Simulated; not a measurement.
SrZrO3 (Imma) from a database of computed structures, relaxed with r2SCAN. The symmetry is Imma (No. 74, orthorhombic); conventional cell a = 5.825 Å, b = 8.181 Å, c = 5.843 Å, 13.92 Å³ an atom. Sr is surrounded by 7 O at 2.50–2.96 Å; Zr is surrounded by 6 O at 2.10 Å; O is surrounded by 2 Zr at 2.10 Å and 3 Sr at 2.50–2.96 Å; O is surrounded by 2 Zr at 2.10 Å and 2 Sr at 2.62 Å.

```xyz
10
Lattice="-2.9127 4.0905 2.9216 2.9127 -4.0905 2.9216 2.9127 4.0905 -2.9216" Properties=species:S:1:pos:R:3 pbc="T T T"
Sr    2.9127    2.0452   -0.0616
Sr    0.0000    2.0452    2.9833
Zr    0.0000    4.0905    0.0000
Zr    0.0000    0.0000    0.0000
O     2.9127    2.0452    2.4422
O     0.0000    2.0452    0.4794
O     1.4564   -0.3687    1.4608
O    -1.4564    4.4592    1.4608
O     1.4564    3.7218   -1.4608
O     1.4564    4.4592    1.4608
```

4 runs of a PAW code on this cell differ in the functional (and in the settings that go with it). Levels are in eV from each run's valence top; v1 is the last filled band, c1 the first empty one.

Run A, mean stress +2.8 GPa (compression positive):

| point | v5 | v3 | v1 | c1 | c2 | c3 |
| --- | --- | --- | --- | --- | --- | --- |
| Γ | -0.33 | -0.17 | -0.10 | 3.62 | 3.84 | 3.93 |
| X | -0.97 | -0.34 | 0.00 | 3.92 | 5.24 | 5.41 |
| F₀ | -0.88 | -0.82 | -0.17 | 4.45 | 5.33 | 5.35 |
| Λ₀ | -0.83 | -0.61 | -0.14 | 4.40 | 5.29 | 5.45 |
| R | -0.92 | -0.24 | -0.05 | 4.10 | 5.31 | 5.41 |
| W | -0.89 | -0.52 | -0.29 | 4.89 | 4.89 | 5.60 |

Run B, mean stress -1.3 GPa (compression positive):

| point | v5 | v3 | v1 | c1 | c2 | c3 |
| --- | --- | --- | --- | --- | --- | --- |
| Γ | -0.35 | -0.21 | -0.16 | 5.90 | 6.14 | 6.22 |
| X | -1.07 | -0.45 | 0.00 | 6.23 | 7.64 | 7.82 |
| F₀ | -0.97 | -0.93 | -0.18 | 6.80 | 7.73 | 7.76 |
| Λ₀ | -0.92 | -0.69 | -0.16 | 6.74 | 7.69 | 7.87 |
| R | -1.02 | -0.33 | -0.07 | 6.42 | 7.72 | 7.83 |
| W | -0.98 | -0.65 | -0.34 | 7.26 | 7.26 | 8.05 |

Run C, mean stress -1.3 GPa (compression positive):

| point | v5 | v3 | v1 | c1 | c2 | c3 |
| --- | --- | --- | --- | --- | --- | --- |
| Γ | -0.35 | -0.22 | -0.17 | 5.13 | 5.38 | 5.46 |
| X | -1.06 | -0.45 | 0.00 | 5.47 | 6.86 | 7.04 |
| F₀ | -0.97 | -0.94 | -0.18 | 6.02 | 6.95 | 6.98 |
| Λ₀ | -0.91 | -0.70 | -0.16 | 5.97 | 6.91 | 7.09 |
| R | -1.02 | -0.34 | -0.07 | 5.65 | 6.94 | 7.05 |
| W | -0.98 | -0.65 | -0.34 | 6.48 | 6.48 | 7.26 |

Run D, mean stress 0.0 GPa (compression positive):

| point | v5 | v3 | v1 | c1 | c2 | c3 |
| --- | --- | --- | --- | --- | --- | --- |
| Γ | -0.33 | -0.17 | -0.13 | 4.15 | 4.37 | 4.44 |
| X | -1.00 | -0.37 | 0.00 | 4.44 | 5.77 | 5.92 |
| F₀ | -0.90 | -0.85 | -0.17 | 4.97 | 5.84 | 5.88 |
| Λ₀ | -0.83 | -0.63 | -0.15 | 4.92 | 5.81 | 5.99 |
| R | -0.95 | -0.27 | -0.05 | 4.62 | 5.84 | 5.94 |
| W | -0.91 | -0.55 | -0.30 | 5.41 | 5.41 | 6.13 |

**Question.** Match the runs to PBE, r2SCAN, HSE06, PBE0.

**Answer.** A is PBE, B is PBE0, C is HSE06, D is r2SCAN. In order of the gap: PBE 3.62, r2SCAN 4.15, HSE06 5.13, PBE0 5.90 eV. The stress vanishes for r2SCAN, which relaxed the cell.

Spin-unpolarised throughout; all numbers are computed.

The program warns that its thresholds are loose for a hybrid's stress.

The meshes of the hybrids are coarse, so their gaps aren't converged to the digits shown.

Wall-clock times with 10 atoms in the input: PBE band structure, 8 s; r2SCAN single point, 13 s; PBE relaxation, 28 s; r2SCAN relaxation, 53 s; PBE0 single point, 1.8 min; HSE06 single point, 1.8 min. They ran on 4 threads of Arm Neoverse V2. Launch command: `dft run input.yaml --threads 4 --pin off --max-ram 6451MiB --backend cpu --events-out ev --progress --plain --runs-dir out`. This isn't a like-for-like benchmark. The hosts were shared, and the program was a development build.
